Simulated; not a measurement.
A (010) slab of SnS (Cmcm (No. 63)), 8 planes, outer planes S (top) and S (bottom), with 8 atoms (Sn4S4) in a surface cell of A = 16.699 Å², as cut from the bulk:

```xyz
8
Lattice="4.0847 0.0000 0.0000 0.0000 4.0883 0.0000 0.0000 0.0000 24.5690" Properties=species:S:1:pos:R:3 pbc="T T T"
S     0.0000    1.0221    7.5000
Sn    2.0423    3.0662    7.8184
Sn    2.0423    1.0221   10.8401
S     0.0000    3.0662   11.1585
S     2.0423    1.0221   13.4105
Sn    0.0000    3.0662   13.7289
Sn    0.0000    1.0221   16.7506
S     2.0423    3.0662   17.0690
```

Level of theory: DFT r2SCAN, scalar-relativistic, plane waves, PAW. Plane waves to 500 eV, a k mesh through Γ of 9×9×1 on the computed 8-atom cell and Gaussian smearing (0.05 eV); no spin polarisation. The cell repeats along c with a dipole correction in the vacuum.

Against the same 8 atoms in the bulk, the slab as cut lies 1.946 eV higher and the relaxed slab 1.925 eV higher.

(1) Work out the surface energy before and after relaxation.

(2) What is the ideal work of this cut, per area?

Answers

(1) The slab has two faces, so γ = (E_slab − N·E_bulk)/(2A), the mean of both. As cut: 1.946/(2 × 16.699) = 0.0583 eV/Å², and 1 eV/Å² = 16.02 J/m², so γ = 0.93 J/m². Relaxed: 1.925/(2 × 16.699) = 0.0576 eV/Å² = 0.92 J/m². Relaxation recovers 1.1 % of the cost of cutting.

(2) Griffith's ideal work is 2γ: 1.87 J/m² if the new faces stay rigid, 1.85 J/m² if they relax. Other cuts parallel to this plane can cost less. One thickness was run, 8 planes, so γ can still shift with it.

The reference crystal is a form of SnS, which isn't its usual structure.

Wall times, where recorded: r2SCAN single point (8 atoms), 67 s; r2SCAN cell relaxation (4 atoms), 81 s; r2SCAN relaxation (8 atoms), 5.4 min. They ran on one thread (processor not recorded). Each time covers all that its run computed. The program was a development build.
